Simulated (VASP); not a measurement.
Runs of VASP 6.6.1 on KNaCl2. All rows change the cell; the cell of one of them follows. The structure is trigonal, space group R-3m (No. 166). The conventional cell has a = 4.173 Å, b = 4.173 Å, c = 21.161 Å, α = 90.00°, β = 90.00°, γ = 120.00°. Around K (site symmetry -3m) lie 6 Cl at 3.11 Å. Around Na (site symmetry -3m) lie 6 Cl at 2.87 Å. Around Cl (site symmetry 3m) lie 3 Na at 2.87 Å and 3 K at 3.11 Å. The cell comes from a database or a generator and needn't be the stable form of this composition.

```tsv
cell	gap on the mesh (eV)	pressure (GPa)	largest force (eV/Å)
strain +0.000 along x and y, +0.015 along z, atoms carried along	4.88	-0.5	0.06
strain +0.015 along x and y, +0.015 along z, atoms carried along	4.80	-1.0	0.07
strain -0.015 along x and y, +0.030 along z, atoms carried along	4.88	(a)	0.07
strain +0.015 along x and y, +0.030 along z, atoms carried along	4.74	(b)	0.08
```

Alike in all rows: task single point; level PBEsol; potentials or basis VASP PAW PBE potentials, release 64 (K_sv, Na_pv, Cl); no spin polarisation; k mesh 6 × 6 × 6; cutoff (eV) 520; smearing gaussian 0.05 eV.

Question: Estimate the missing entries.

Answer: (a) -0.2; (b) -1.3.

Caveats: the PAW data sets were made with another functional, which shifts forces and pressure a little.

A k mesh can miss the band edges.

Timing: 4 timed runs behind this (PBEsol single point; inputs of 4 atoms) needed 2.5 to 4.7 min of wall time each, on one MPI rank of Intel Xeon Platinum 8488C (Sapphire Rapids). Launch command: `mpirun -np 1 vasp_std > vasp.out`. The hosts were shared, so the times are rough.
